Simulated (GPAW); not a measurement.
Crystal: TiMo.

```
Mo Ti
1.0
     1.59357   -2.36042    0.00000
     1.59357    2.36042    0.00000
     0.00000    0.00000    4.25072
Mo Ti
1 1
Direct
  0.00000 0.00000 0.00000
  0.50000 0.50000 0.50000
```

The cell comes from a database or a generator and needn't be the stable form of this composition.

Base run:

```yaml
Program: GPAW 26.7.0
Functional: r2SCAN
Potentials_or_basis: GPAW PAW data sets (gpaw-data 1.2.1)
Cutoff: 600 eV
Basis: pw
k_mesh: 10 × 10 × 6
Occupations: fermi-dirac, width 0.05 eV
Spin: no spin polarisation
```

Its results: band gap on the k mesh none (metal or under the smearing width); pressure -1.5 GPa.

Question: The run is repeated on the same cell with these changes: functional from r2SCAN to BLYP; potentials or basis from GPAW PAW data sets (gpaw-data 1.2.1) to PAW data sets generated in the run's folder for this functional. What comes out?

Answer: Band gap on the k mesh none (metal or under the smearing width); pressure 5.0 GPa.

Caveats: the PAW data sets were made with another functional, which shifts forces and pressure a little (some runs).

Wall times with 2 atoms in the input: BLYP single point, 32 s; r2SCAN single point, 1.9 min. They ran on one thread of Intel Xeon 6975P-C (Granite Rapids). This isn't a like-for-like benchmark. The hosts were shared, so the times are rough.
